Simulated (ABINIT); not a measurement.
SiTe2, 3 atoms in the cell. Symmetry: P-3m1, No. 164, trigonal system. The conventional cell has a = 3.800 Å, b = 3.800 Å, c = 7.079 Å, α = 90.00°, β = 90.00°, γ = 120.00°. Te (site symmetry 3m) has 3 Si at 2.72 Å as nearest neighbours. Si (site symmetry -3m) is surrounded by 6 Te at 2.72 Å. The cell comes from a database or a generator and needn't be the stable form of this composition.

* Program: ABINIT 10.8.3 (patched build)
* Task: single point
* Functional: PBEsol
* Potentials or basis: PseudoDojo NC SR PBEsol v0.4.1 standard
* Cutoff: 925 eV
* k mesh: 6 × 6 × 3
* Occupations: fermi-dirac, width 0.05 eV
* Spin: no spin polarisation

Potentials or basis: PseudoDojo NC SR PBEsol v0.4.1 standard.

The run is started by

```console
$ mpirun --bind-to none -np 4 abinit run.abi > log 2>&1
```

Hardware: 4 MPI ranks on Intel(R) Xeon(R) Platinum 8259CL CPU @ 2.50GHz (Skylake/Cascade Lake), with other jobs on the host.

Q: Estimate the wall time of this run.

A: Wall time 42 s on 4 MPI ranks on Intel(R) Xeon(R) Platinum 8259CL CPU @ 2.50GHz (Skylake/Cascade Lake), on a shared host, peak memory 0.36 GiB a rank. Counts: scf iterations 12, mpi ranks 4, k points 17, bands 22, plane waves 5688.
